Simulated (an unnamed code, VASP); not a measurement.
This is a calculation of FeO2 for the unnamed code.

File input.yaml:

```yaml
crystal:
  lattice:
    - [1.4858143242, 0.8578353, 4.8881097381]
    - [-1.4858143242, 0.8578353, 4.8881097381]
    - [0.0, -1.7156706001, 4.8881097381]
  atoms:
    - { symbol: Fe, position: [0.5, 0.5, 0.5], spin: 3.0 }
    - { symbol: O, position: [0.232084, 0.232084, 0.232084] }
    - { symbol: O, position: [0.767916, 0.767916, 0.767916] }
hamiltonian:
  xc: pbe
  pseudopotentials: { kind: paw }
magnetization:
  spin_polarized: true
kpoints:
  mp_grid: { grid: [10, 10, 10] }
scf:
  occupations: { method: fermi_dirac, width: 0.05 }
output:
  forces: true
  stress: true
  eigenvalues: true
```

Potentials or basis: unnamed-code PAW.

The run is started by

```console
$ dft run input.yaml --threads 2 --pin off --max-ram 5120MiB --backend cpu --events-out ev --progress --plain --runs-dir out
```

Q: Set up the same calculation for VASP 6.6.1. Potentials there: VASP PAW PBE potentials, release 64 (Fe, O).

A: As run (the cutoff follows the program's own potentials):

File INCAR:

```
  ALGO = Normal
  EDIFF = 1E-7
  ENCUT = 520
  GGA = PE
  ISIF = 2
  ISMEAR = -1
  ISPIN = 2
  LASPH = True
  LCHARG = False
  LMAXMIX = 4
  LORBIT = 11
  LREAL = False
  LWAVE = False
  MAGMOM = 3 0 0
  NBANDS = 21
  NELM = 100
  PREC = Accurate
  SIGMA = 0.05
```

Contents of KPOINTS:

```
k-points
0
Gamma
  10 10 10
```

Contents of POSCAR:

```
FeO2
1.0
    1.4858143242      0.8578353000      4.8881097381
   -1.4858143242      0.8578353000      4.8881097381
    0.0000000000     -1.7156706001      4.8881097381
Fe O
1 2
Direct
    0.5000000000      0.5000000000      0.5000000000
    0.2320840000      0.2320840000      0.2320840000
    0.7679160000      0.7679160000      0.7679160000
```

Potentials or basis: VASP PAW PBE potentials, release 64 (Fe, O).

Run with:

```console
$ cat potpaw_PBE.64/Fe/POTCAR potpaw_PBE.64/O/POTCAR > POTCAR
$ mpirun -np 1 vasp_std > vasp.out
```

Both were run:

|  | VASP | unnamed code | unnamed code less VASP |
| --- | --- | --- | --- |
| gap on the k mesh at the Fermi level (eV) | none | none | - |
| pressure (GPa) | -16.4 | -17.3 | -0.91 |
| largest component of the traceless stress (GPa) | 8.09 | 8.65 | +0.562 |
| rms of the force components (eV/Å) | 0.493 | 0.524 | +0.0304 |
| net moment per atom (μB) | 0.67 | 0.67 | 0.000 |
| size of the moment on the site where the two differ most (μB) | 1.87 | 1.73 | -0.142 |

Site moments also hang on the region over which each program counts them. Atom by atom the forces differ by 0.030 eV/Å (rms over components). A gap of «none» marks a metal or a gap that the smearing closes. With one functional, cell and mesh, what is left measures potentials, basis and numerics. The two sets of potentials don't hold the same shells in valence.

Caveats: a cell with one magnetic atom can't hold antiferromagnetic order, which such compounds often take; semilocal functionals often make such compounds metallic where correlation or magnetic order opens a gap, which also shifts bond lengths; forces of over 1 eV/Å show positions far from the minimum, so gaps and moduli don't describe the material at rest; the pressure holds a Pulay correction of +0.7 GPa for the finite cutoff (unnamed code).

How long it took:

- unnamed code: 8.1 s of wall time on 2 threads of an Arm Neoverse V1, started by `dft run input.yaml --threads 2 --pin off --max-ram 5120MiB --backend cpu --events-out ev --progress --plain --runs-dir out`.

Each run was timed once on a host shared with other jobs, which can slow it. A time includes anything else that the run computed. The unnamed code was a development build. These times show the scale of the cost.
